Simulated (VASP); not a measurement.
# YN: single point with LDA

The system is YN.

```
Y N
1.0
     0.00000    2.43850    2.43850
     2.43850    0.00000    2.43850
     2.43850    2.43850    0.00000
Y N
1 1
Direct
  0.97825 0.02175 0.00000
  0.50000 0.50000 0.50000
```

The cell isn't the ideal one: all Y atoms moved +0.075 Å, as atom 1 along Cartesian [1 -1 0].

| Property | Result |
| --- | --- |
| Program | VASP 6.6.1 |
| Task | single point |
| Functional | LDA |
| Potentials or basis | VASP PAW LDA potentials, release 64 (Y_sv, N) |
| Cutoff | 520 eV |
| k mesh | 12 × 12 × 12 |
| Occupations | gaussian, width 0.03 eV |
| Spin | no spin polarisation |

* Pressure: -5.6 GPa
* Largest force: 0.110 eV/Å
* Band gap on the k mesh: 0.27 eV, indirect (least direct gap 0.62 eV)

Forces in eV/Å, atoms in the order of the input:
```
Y   -0.078  0.078  0.000
N    0.078 -0.078  0.000
```

Stress tensor (GPa, compression positive):
```
-5.44  0.08  0.00
 0.08 -5.44  0.00
 0.00  0.00 -6.06
```

Levels at points of the mesh, in eV from the valence-band top:
| k point | band 5 | band 6 | band 7 | band 8 | band 9 | band 10 | band 11 | band 12 |
| --- | --- | --- | --- | --- | --- | --- | --- | --- |
| (0.00, 0.00, 0.00) | -12.68 | -0.02 | -0.01 | 0.00 | 3.10 | 3.15 | 3.16 | 4.24 |
| (0.50, 0.00, 0.00) | -10.82 | -4.11 | -2.26 | -2.26 | 5.70 | 6.40 | 6.40 | 6.82 |
| (0.00, 0.00, 0.50) | -10.81 | -4.11 | -2.25 | -2.24 | 5.71 | 6.32 | 6.40 | 6.80 |
| (0.50, 0.50, 0.00) | -12.22 | -1.44 | -0.59 | -0.36 | 0.38 | 6.94 | 7.34 | 7.99 |
| (0.00, 0.50, 0.50) | -12.22 | -1.43 | -0.50 | -0.35 | 0.27 | 6.93 | 7.33 | 7.99 |

Run time: 98 s on 1 thread of Intel(R) Xeon(R) Platinum 8559C (Emerald Rapids) (shared host), peak memory 0.27 GiB.

A k mesh can miss the band edges.
